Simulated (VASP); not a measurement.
# Ti2B (I4/mcm) in VASP: reference runs

How does Ti2B come out in PBE? The cell is run as given and disturbed.

Everything below comes from runs of VASP 6.6.1. Logs are shortened: lines on timing, memory, paths and dates and some standing lists are left out, and cuts for length are marked.

### 1 Starting point

It takes space group I4/mcm (No. 140, tetragonal). Conventional cell: a = 5.658 Å, b = 5.658 Å, c = 4.737 Å, α = 90.00°, β = 90.00°, γ = 90.00°. Around Ti (site symmetry m2m) lie 4 B at 2.42 Å and 3 Ti at 2.63 to 2.74 Å. B (site symmetry 422) is surrounded by 2 B at 2.37 Å and 8 Ti at 2.42 Å.

The cell comes from a database or a generator and needn't be the stable form of this composition.

### 2 Single point, PBE

The input, INCAR:

```
PREC = Accurate
ENCUT = 520
EDIFF = 1E-7
ISMEAR = -1
SIGMA = 0.05
LREAL = False
LASPH = True
NELM = 60
ALGO = Normal
ISIF = 2
LWAVE = False
LCHARG = False
GGA = PE
NBANDS = 36
```

The input, KPOINTS:

```
regular mesh
0
Gamma
  7 7 7
```

The input, POSCAR:

```
Ti2B
1.0
   -2.8290690000      2.8290690000      2.3682650000
    2.8290690000     -2.8290690000      2.3682650000
    2.8290690000      2.8290690000     -2.3682650000
Ti B
4 2
Direct
    0.1644000000      0.3356000000      0.5000000000
    0.8356000000      0.6644000000      0.5000000000
    0.3356000000      0.8356000000      0.1712000000
    0.6644000000      0.1644000000      0.8288000000
    0.2500000000      0.2500000000      0.0000000000
    0.7500000000      0.7500000000      0.0000000000
```

Potentials or basis: VASP PAW PBE potentials, release 64 (Ti_sv, B).

Command:

```bash
cat potpaw_PBE.64/Ti_sv/POTCAR potpaw_PBE.64/B/POTCAR > POTCAR
mpirun -np 1 vasp_std > vasp.out
```

OUTCAR:

```text
PREC = Accurate
   ENCUT = 520
   EDIFF = 1E-7
   ISMEAR = -1
   LREAL = False
   LASPH = True
   NELM = 60
   ISIF = 2
   GGA = PE

 ion  position               nearest neighbor table
   1  0.164  0.336  0.500-   6 2.42   5 2.42   5 2.42   6 2.42   2 2.63   2 2.74   2 2.74
   2  0.836  0.664  0.500-   5 2.42   6 2.42   6 2.42   5 2.42   1 2.63   1 2.74   1 2.74
   3  0.336  0.836  0.171-   5 2.42   6 2.42   5 2.42   6 2.42   4 2.63   4 2.74   4 2.74
   4  0.664  0.164  0.829-   5 2.42   6 2.42   5 2.42   6 2.42   3 2.63   3 2.74   3 2.74
   5  0.250  0.250  0.000-   2 2.42   3 2.42   1 2.42   3 2.42   4 2.42   1 2.42   2 2.42   4 2.42

   6  0.750  0.750  0.000-   3 2.42   1 2.42   2 2.42   3 2.42   4 2.42   2 2.42   4 2.42   1 2.42

  LATTYP: Found a body centered tetragonal cell.
 ALAT       =     5.6581380000
 C/A-ratio  =     0.8371181473

  Lattice vectors:

 A1 = (  -2.8290690000,   2.8290690000,   2.3682650000)
 A2 = (   2.8290690000,  -2.8290690000,   2.3682650000)
 A3 = (   2.8290690000,   2.8290690000,  -2.3682650000)

Analysis of symmetry for initial positions (statically):
=====================================================================
 Subroutine PRICEL returns:
 Original cell was already a primitive cell.

 Routine SETGRP: Setting up the symmetry group for a
 body centered tetragonal supercell.

 Subroutine GETGRP returns: Found 16 space group operations
 (whereof  8 operations were pure point group operations)
 out of a pool of 16 trial point group operations.

The static configuration has the point symmetry C_4h.
 The point group associated with its full space group is D_4h.

Analysis of symmetry for dynamics (positions and initial velocities):
=====================================================================
 Subroutine PRICEL returns:
 Original cell was already a primitive cell.

 Routine SETGRP: Setting up the symmetry group for a
 body centered tetragonal supercell.

 Subroutine GETGRP returns: Found 16 space group operations
 (whereof  8 operations were pure point group operations)
 out of a pool of 16 trial point group operations.

The dynamic configuration has the point symmetry C_4h.
 The point group associated with its full space group is D_4h.

 Subroutine INISYM returns: Found 16 space group operations
 (whereof  8 operations are pure point group operations),
 and found     1 'primitive' translations

----------------------------------------------------------------------------------------

                                     Primitive cell

  volume of cell :      75.8189

  direct lattice vectors                    reciprocal lattice vectors
    -2.829069000  2.829069000  2.368265000     0.000000000  0.176736587  0.211125022
     2.829069000 -2.829069000  2.368265000     0.176736587  0.000000000  0.211125022
     2.829069000  2.829069000 -2.368265000     0.176736587  0.176736587  0.000000000

  length of vectors
     4.649294777  4.649294777  4.649294777     0.275335425  0.275335425  0.249943279

  position of ions in fractional coordinates (direct lattice)
     0.164400000  0.335600000  0.500000000
     0.835600000  0.664400000  0.500000000
     0.335600000  0.835600000  0.171200000
     0.664400000  0.164400000  0.828800000
     0.250000000  0.250000000  0.000000000
     0.750000000  0.750000000  0.000000000

  ion indices of the primitive-cell ions
   primitive index   ion index
                 1           1
                 2           2
                 3           3
                 4           4
                 5           5
                 6           6

----------------------------------------------------------------------------------------

 KPOINTS: regular mesh

Automatic generation of k-mesh.
 Grid dimensions read from file:
 generate k-points for:    7    7    7

 Generating k-lattice:

  Cartesian coordinates                     Fractional coordinates (reciprocal lattice)
     0.000000000  0.025248084  0.030160717     0.142857143  0.000000000  0.000000000
     0.025248084  0.000000000  0.030160717     0.000000000  0.142857143  0.000000000
     0.025248084  0.025248084  0.000000000     0.000000000  0.000000000  0.142857143

  Length of vectors
     0.039333632  0.039333632  0.035706183

  Shift w.r.t. Gamma in fractional coordinates (k-lattice)
     0.000000000  0.000000000  0.000000000

 Subroutine IBZKPT returns following result:
 ===========================================

 Found     40 irreducible k-points:

 Following reciprocal coordinates:
            Coordinates               Weight
  0.000000  0.000000  0.000000      1.000000
  0.142857 -0.000000  0.000000      8.000000
  0.285714 -0.000000  0.000000      8.000000
  0.428571 -0.000000  0.000000      8.000000
  0.142857  0.142857  0.000000      8.000000
  0.285714  0.142857  0.000000     16.000000
[... 16 lines left out ...]
 -0.142857  0.285714  0.142857      8.000000
 -0.428571  0.428571  0.142857      8.000000
 [... further k-points ...]
   k-points           NKPTS =     40   k-points in BZ     NKDIM =     40   number of bands    NBANDS=     36
   number of dos      NEDOS =    301   number of ions     NIONS =      6
   total plane-waves  NPLWV =  46656
   dimension x,y,z NGX =    36 NGY =   36 NGZ =   36
   dimension x,y,z NGXF=    72 NGYF=   72 NGZF=   72
   ions per type =               4   2
   NGX,Y,Z   is equivalent  to a cutoff of  12.87, 12.87, 12.87 a.u.
   NGXF,Y,Z  is equivalent  to a cutoff of  25.75, 25.75, 25.75 a.u.
 SYSTEM =  unknown system
   PREC   = accura    normal or accurate (medium, high low for compatibility)
   ISTART =      0    job   : 0-new  1-cont  2-samecut
   ICHARG =      2    charge: 1-file 2-atom 10-const
   ISPIN  =      1    spin polarized calculation?
   LNONCOLLINEAR =      F non collinear calculations
   LSORBIT =      F    spin-orbit coupling
   LASPH  =      T    aspherical Exc in radial PAW
   ENCUT  =  520.0 eV  38.22 Ry    6.18 a.u.   8.64  8.64  8.64*2*pi/ulx,y,z
   NELM   =     60;   NELMIN=  2; NELMDL= -5     # of ELM steps
   EDIFF  = 0.1E-06   stopping-criterion for ELM
   LREAL  =      F    real-space projection
   EDIFFG = 0.1E-05   stopping-criterion for IOM
   NSW    =      0    number of steps for IOM
   IBRION =     -1    ionic relax: 0-MD 1-quasi-New 2-CG
   NFREE  =      0    steps in history (QN), initial steepest desc. (CG)
   ISIF   =      2    stress and relaxation
   ISYM   =      2    0-nonsym 1-usesym 2-fastsym
   POTIM  = 0.5000    time-step for ionic-motion
   TEBEG  =    0.0;   TEEND  =   0.0 temperature during run
   PSTRESS=    0.0 pullay stress
   NELECT =      54.0000    total number of electrons
   NUPDOWN=      -1.0000    fix difference up-down
   EMIN   =  10.00;   EMAX   =-10.00  energy-range for DOS
   EFERMI =   0.00;   METHOD = LEGACY
   ISMEAR =    -1;   SIGMA  =   0.05  broadening in eV -4-tet -1-fermi 0-gaus
   EFERMI_NEDOS =   21; number of points for ismear=-14 and -15
   IALGO  =     38    algorithm
   IMIX   =      4    mixing-type and parameters
     AMIX     =   0.40;   BMIX     =  1.00
     AMIX_MAG =   1.60;   BMIX_MAG =  1.00
  volume/ion in A,a.u.               =      12.64        85.28
  Fermi-wavevector in a.u.,A,eV,Ry     =   1.461999  2.762777 29.081636  2.137440
  Thomas-Fermi vector in A             =   2.578264
   LORBIT       =      0    0 simple, 1 ext, 2 COOP (PROOUT), +10 PAW based schemes
   GGA     = PE    functional components
   LHFCALC =     F    Hartree Fock is set to
   AEXX    =    0.0000 exact exchange contribution
   IVDW    =     0    specifies the selected vdW correction
   LEPSILON=     F    determine dielectric tensor
   LRPA    =     F    only Hartree local field effects (RPA)
 non-spin polarized calculation
  energy-cutoff  :      520.00
  volume of cell :       75.82
 maximum number of plane-waves:      2057
   NGX = 17   NGY = 17   NGZ = 17

 number of electron      53.9999994 magnetization

 Free energy of the ion-electron system (eV)
  ---------------------------------------------------
  ext. energy  EPLUGINS =         0.00000000
  ---------------------------------------------------
  free energy    TOTEN  =       -47.16703138 eV

  energy without entropy =      -47.12027701  energy(sigma->0) =      -47.14365419

 E-fermi :   8.4254     XC(G=0): -12.1247

 val. band max:        8.4111297292   @ k =   0.0000   0.0000   0.0000
 cond. band min:       8.4641988987   @ k =  -0.2857  -0.4286   0.1429
 fundamental gap:      0.0530691695
 Fermi energy:         8.4253522549

 k-point     1 :       0.0000    0.0000    0.0000
  band No.  band energies     occupation
      1     -47.7662      2.00000
      2     -47.6515      2.00000
      3     -47.5655      2.00000
      4     -47.5655      2.00000
      5     -24.2495      2.00000
      6     -24.1229      2.00000
[... 28 lines left out ...]
     35      11.8249      0.00000
     36      11.8249      0.00000

 k-point     2 :       0.1429   -0.0000    0.0000
  band No.  band energies     occupation
      1     -47.7557      2.00000
      2     -47.6507      2.00000
      3     -47.5721      2.00000
      4     -47.5704      2.00000
      5     -24.2676      2.00000
      6     -24.1677      2.00000
[... 28 lines left out ...]
     35      11.7155      0.00000
     36      11.7848      0.00000

 k-point     3 :       0.2857   -0.0000    0.0000
  band No.  band energies     occupation
      1     -47.7274      2.00000
      2     -47.6495      2.00000
      3     -47.5895      2.00000
      4     -47.5832      2.00000
      5     -24.2944      2.00000
      6     -24.2340      2.00000
[... 28 lines left out ...]
     35      11.7113      0.00000
     36      11.8177      0.00000

 k-point     4 :       0.4286   -0.0000    0.0000
  band No.  band energies     occupation
      1     -47.6899      2.00000
      2     -47.6584      2.00000
      3     -47.6039      2.00000
      4     -47.5980      2.00000
      5     -24.3006      2.00000
      6     -24.2801      2.00000
[... 28 lines left out ...]
     35      11.6576      0.00000
     36      11.8153      0.00000

 k-point     5 :       0.1429    0.1429    0.0000
  band No.  band energies     occupation
      1     -47.7341      2.00000
      2     -47.6480      2.00000
      3     -47.5864      2.00000
      4     -47.5810      2.00000
      5     -24.3102      2.00000
      6     -24.1991      2.00000
[... 655 lines left out ...]
 k-point    22 :      -0.2857    0.2857    0.1429
  band No.  band energies     occupation
      1     -47.7313      2.00000
      2     -47.6537      2.00000
      3     -47.5928      2.00000
      4     -47.5716      2.00000
      5     -24.2200      2.00000
      6     -24.2098      2.00000
[... 28 lines left out ...]
     35      11.8154      0.00000
     36      12.1328      0.00000

 k-point    23 :      -0.1429    0.2857    0.1429
  band No.  band energies     occupation
      1     -47.7276      2.00000
      2     -47.6532      2.00000
      3     -47.5902      2.00000
      4     -47.5786      2.00000
      5     -24.2497      2.00000
      6     -24.2065      2.00000
[... 28 lines left out ...]
     35      11.9323      0.00000
     36      12.0639      0.00000

 k-point    24 :      -0.4286    0.4286    0.1429
  band No.  band energies     occupation
      1     -47.7122      2.00000
      2     -47.6497      2.00000
      3     -47.6159      2.00000
      4     -47.5720      2.00000
      5     -24.2380      2.00000
      6     -24.2287      2.00000
[... 28 lines left out ...]
     35      11.8424      0.00000
     36      12.0172      0.00000

 [... further k-points ...]

------------------------ aborting loop because EDIFF is reached ----------------------------------------

  FORCE on cell =-STRESS in cart. coord.  units (eV):
  Direction    XX          YY          ZZ          XY          YZ          ZX
  --------------------------------------------------------------------------------------
  -------------------------------------------------------------------------------------
  Total        0.2074399      0.2074399      0.2318281      0.0000000     -0.0000000      0.0000000
  in kB        4.3835455      4.3835455      4.8989073      0.0000000     -0.0000000      0.0000000
  external PRESSURE =       4.5553328 kB  Pullay stress =       0.0000000 kB

 VOLUME and BASIS-vectors are now :
 -----------------------------------------------------------------------------
  energy-cutoff  :      520.00
  volume of cell :       75.82
      direct lattice vectors                 reciprocal lattice vectors
    -2.829069000  2.829069000  2.368265000     0.000000000  0.176736587  0.211125022
     2.829069000 -2.829069000  2.368265000     0.176736587  0.000000000  0.211125022
     2.829069000  2.829069000 -2.368265000     0.176736587  0.176736587  0.000000000

 POSITION                                       TOTAL-FORCE (eV/Angst)
 -----------------------------------------------------------------------------------
      1.89887      0.93020      0.00000        -0.058656      0.058656      0.000000
      0.93020      1.89887      2.36827         0.058656     -0.058656     -0.000000
      1.89887     -0.93020      2.36827        -0.058656     -0.058656      0.000000
      0.93020      3.75927      0.00000         0.058656      0.058656     -0.000000
      0.00000      0.00000      1.18413         0.000000     -0.000000     -0.000000
      0.00000      0.00000      3.55240        -0.000000     -0.000000     -0.000000
 -----------------------------------------------------------------------------------
    total drift:                               -0.000000     -0.000000      0.000000

  FREE ENERGIE OF THE ION-ELECTRON SYSTEM (eV)
  ---------------------------------------------------
  free  energy   TOTEN  =       -47.1670313764 eV

  energy  without entropy=      -47.1202770115  energy(sigma->0) =      -47.14365419
```

Wall time 1.9 min (1 thread of Intel Xeon Platinum 8259CL at 2.50GHz (Skylake/Cascade Lake), shared host); peak memory 0.24 GiB.

What came out:

| Property | Result |
| --- | --- |
| Free energy | -47.1670 eV |
| Pressure | 0.5 GPa |
| Largest force | 0.083 eV/Å |
| Band gap on the k mesh | none (metal or under the smearing width) |

Forces in eV/Å, atoms in the order of the input:
```
Ti  -0.059  0.059  0.000
Ti   0.059 -0.059  0.000
Ti  -0.059 -0.059  0.000
Ti   0.059  0.059  0.000
B    0.000  0.000  0.000
B    0.000  0.000  0.000
```

### 3 Single point, PBE (atoms moved at random, drawn with an rms of 0.05 Å)

The input, INCAR:

```
SYSTEM = Ti2B
PREC = Accurate
ENCUT = 520
EDIFF = 1E-7
ISMEAR = -1
SIGMA = 0.05
LREAL = .False.
LASPH = .True.
NELM = 100
ALGO = Normal
ISIF = 2
LWAVE = .False.
LCHARG = .True.
GGA = PE
LELF = .True.
LVHAR = .True.
NBANDS = 36
```

The input, KPOINTS:

```
Automatic mesh
0
Gamma
  7 7 7
  0 0 0
```

The input, POSCAR:

```
Ti2B
1.0
   -2.8290690000      2.8290690000      2.3682650000
    2.8290690000     -2.8290690000      2.3682650000
    2.8290690000      2.8290690000     -2.3682650000
Ti B
4 2
Direct
    0.1481660000      0.3252480000      0.5019710000
    0.8285150000      0.6505170000      0.4990530000
    0.3343120000      0.8247610000      0.1649910000
    0.6635830000      0.1663430000      0.8336600000
    0.2487380000      0.2472480000     -0.0057040000
    0.7497830000      0.7475030000     -0.0114590000
```

Potentials or basis: VASP PAW PBE potentials, release 64 (Ti_sv, B).

Command:

```bash
cat potpaw_PBE.64/Ti_sv/POTCAR potpaw_PBE.64/B/POTCAR > POTCAR
mpirun -np 1 vasp_std > vasp.out
```

Wall time 9.2 min (1 thread of Intel Xeon Platinum 8259CL at 2.50GHz (Skylake/Cascade Lake), shared host); peak memory 0.46 GiB.

It converged, with:

```yaml
Free_energy: -47.1186 eV
Pressure: 0.7 GPa
Largest_force: 0.603 eV/Å
Band_gap_on_the_k_mesh: none (metal or under the smearing width)
```

Forces on the atoms (eV/Å):
```
Ti  -0.493  0.103  0.332
Ti   0.116 -0.320  0.200
Ti   0.282 -0.132  0.069
Ti  -0.243 -0.028  0.006
B    0.081  0.146 -0.492
B    0.257  0.231 -0.115
```

Stress tensor (GPa, compression positive):
```
 0.84  0.15  0.06
 0.15  0.44 -0.18
 0.06 -0.18  0.74
```

Levels at points of the mesh, in eV from the Fermi level:
```
           k point  band 23  band 24  band 25  band 26  band 27  band 28  band 29  band 30  band 31  band 32
(0.00, 0.00, 0.00)    -1.18    -0.89    -0.85    -0.80    -0.73    -0.02     1.32     1.66     1.85     2.28
```
